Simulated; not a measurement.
**LiMg: iterations to self-consistency**

Computed with DFT PBE, scalar-relativistic, plane waves, PAW.

```yaml
crystal:
  lattice:
    - [3.41533, 0.00000, 0.00000]
    - [0.00000, 3.41533, 0.00000]
    - [0.00000, 0.00000, 3.41533]
  atoms:
    - { symbol: Li, position: [0.00000, 0.00000, 0.00000] }
    - { symbol: Mg, position: [0.50000, 0.50000, 0.50000] }
```

- plane-wave cutoff: 420 eV
- Γ-centred k-mesh: 12×12×12
- occupation rule: Gaussian smearing, 0.1 eV
- spin treatment: unpolarised

Each run starts from superposed atomic densities and uses the program's default quasi-Newton mixer with a history of 8, at most 120 iterations and the default threshold on the density residual; only the mixing preconditioner differs.

```json
{"mixing preconditioner": "none", "iterations": "6", "converged": "yes", "density residual (eV) at iterations 1, 3, 5": "0.15 0.00016 6.1e-09"}
{"mixing preconditioner": "ldos", "iterations": "6", "converged": "yes", "density residual (eV) at iterations 1, 3, 5": "0.15 0.00068 6.5e-07"}
{"mixing preconditioner": "local-kerker", "iterations": "6", "converged": "yes", "density residual (eV) at iterations 1, 3, 5": "0.15 0.00023 2.8e-07"}
{"mixing preconditioner": "resta", "iterations": "6", "converged": "yes", "density residual (eV) at iterations 1, 3, 5": "0.15 0.0013 2.3e-06"}
```

Cost: 4 timed runs behind this (PBE single point; inputs of 2 atoms) took 1 to 1.1 s of wall time each, on 2 threads (processor not recorded). The program was a development build.
